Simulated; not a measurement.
CrClO: which magnetic state is lowest?

Level of theory: DFT PBE, scalar-relativistic, plane waves, PAW.

```
CELL_PARAMETERS angstrom
3.19008 0.00000 0.00000
0.00000 3.86656 0.00000
0.00000 0.00000 7.95246
ATOMIC_POSITIONS crystal
Cr 0.00000 0.00000 0.10604
Cr 0.50000 0.50000 0.89396
Cl 0.00000 0.50000 0.68142
Cl 0.50000 0.00000 0.31858
O 0.50000 0.00000 0.94782
O 0.00000 0.50000 0.05218
```

- plane-wave cutoff: 420 eV
- Γ-centred k-mesh: 8×8×4
- occupation rule: Gaussian smearing, 0.02 eV
- list of starting moments (μB, in atom order): 3 3 0 0 0 0
- check for lower electronic states after the SCF: on

Each order was relaxed in cell and atoms. No Hubbard U is used, and semilocal functionals often make open-shell oxides metallic. Site moments are spin moments in atom-centred spheres that scale with the neighbour distance. The states are those that the runs reached from these starts; a lower one can exist. No antiferromagnetic start is among these.

Task: Starts tried: no spin; ferromagnetic. Which state comes out lowest, and what are the moments?

Result: The lowest state is ferromagnetic, reached from the start “ferromagnetic”, with site moments (μB) Cr +2.42 (×2).

| start | ends | energy above lowest (meV/atom) | site moments (μB) | gap on mesh (eV) | volume (Å³/atom) |
| --- | --- | --- | --- | --- | --- |
| no spin | non-magnetic | 430 | none over 0.05 | metal | 16.58 |
| ferromagnetic | ferromagnetic | 0.00 | Cr +2.42 (×2) | 0.73 | 18.12 |

Cost: 2 runs of about 25 core-minutes in all, on Arm Neoverse N1 (shared hosts).